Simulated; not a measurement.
Ni3Pt, 4 atoms in the cell. The structure is cubic, space group Pm-3m (No. 221). The conventional cell has a = 3.625 Å, b = 3.625 Å, c = 3.625 Å, α = 90.00°, β = 90.00°, γ = 90.00°. Around Pt (site symmetry m-3m) lie 12 Ni at 2.56 Å. Ni (site symmetry 4/mmm) is surrounded by 4 Pt at 2.56 Å and 8 Ni at 2.56 Å. The cell comes from a database or a generator and needn't be the stable form of this composition.

```yaml
Program: an electronic-structure code
Task: single point
Functional: PBEsol
Potentials_or_basis: built-in PAW
Cutoff: "420 eV (not typed: the program's choice for these potentials)"
k_mesh: 6 × 6 × 6
Occupations: fermi-dirac, width 0.05 eV
Spin: collinear spin, ferromagnetic start
Starting_moments: "[0.0, 0.7333333333, 0.7333333333, 0.7333333333] μB"
Fixed_moment: 2.2 μB
```

Potentials or basis: built-in PAW.

Launch:

```bash
$ dft run input.yaml --threads 2 --pin off --max-ram 5632MiB --backend cpu --events-out ev --progress --plain --runs-dir out
```

Hardware: 2 threads of Intel(R) Xeon(R) Processor @ 2.50GHz (Skylake/Cascade Lake), with other jobs on the host.

Task: How long does it take, and how much memory?

Result: It took 7.9 s on 2 threads of Intel(R) Xeon(R) Processor @ 2.50GHz (Skylake/Cascade Lake), on a shared host, peak memory 0.39 GiB. Counts: scf iterations 12, plane waves 925, k points 20, bands 45.
